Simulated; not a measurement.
Space group P6_3/mmc (No. 194). a = 5.059 Å, b = 5.059 Å, c = 6.294 Å, α = 90.00°, β = 90.00°, γ = 120.00°
```json
{"atom": "Sc", "site": "2a", "symmetry": "-3m.", "x": "0.0000", "y": "0.0000", "z": "0.0000"}
{"atom": "Sc", "site": "2d", "symmetry": "-6m2", "x": "0.3333", "y": "0.6667", "z": "0.7500"}
{"atom": "In", "site": "2c", "symmetry": "-6m2", "x": "0.3333", "y": "0.6667", "z": "0.2500"}
```

Equation of state of this Sc$_{2}$In structure (not necessarily the ground state), with shape and atoms relaxed at each volume where symmetry leaves them free. It has no gap at any of these volumes. Level of theory: DFT PBE, scalar-relativistic, plane waves, PAW.

Settings: cutoff 420 eV, Γ-centred mesh 12×12×6 on the computed 6-atom cell, Gaussian smearing of 0.10 eV; no spin polarisation.

```json
{"V (Å³/atom)": "21.158", "E − E(largest V) (meV/atom)": "29.83", "P (GPa)": "7.58"}
{"V (Å³/atom)": "21.855", "E − E(largest V) (meV/atom)": "3.36", "P (GPa)": "4.66"}
{"V (Å³/atom)": "22.553", "E − E(largest V) (meV/atom)": "-11.32", "P (GPa)": "2.14"}
{"V (Å³/atom)": "23.250", "E − E(largest V) (meV/atom)": "-15.83", "P (GPa)": "0.00"}
{"V (Å³/atom)": "23.948", "E − E(largest V) (meV/atom)": "-11.63", "P (GPa)": "-1.84"}
{"V (Å³/atom)": "24.645", "E − E(largest V) (meV/atom)": "0.00", "P (GPa)": "-3.44"}
```

Question: Fit a third-order Birch–Murnaghan equation, E = E0 + (9V0B0/16)·[(x − 1)³B0' + (x − 1)²(6 − 4x)] with x = (V0/V)^(2/3), to E(V).

Answer: V0 = 23.25 Å³/atom, B0 = 66 GPa, B0' = 4.1.

Spin polarisation was left out, and a magnetic state may lie lower.

It was relaxed from a Materials Project cell.

One of the runs behind this, the PBE cell relaxation (6 atoms in its input), took 53 s of wall time on one thread of Intel Xeon 6975P-C (Granite Rapids), with a peak memory of 0.67 GiB. Command: `dft run input.yaml --threads 1 --pin off --max-ram 2560MiB --backend cpu --events-out ev --progress --plain --runs-dir out`. The host was shared, and the program was a development build.
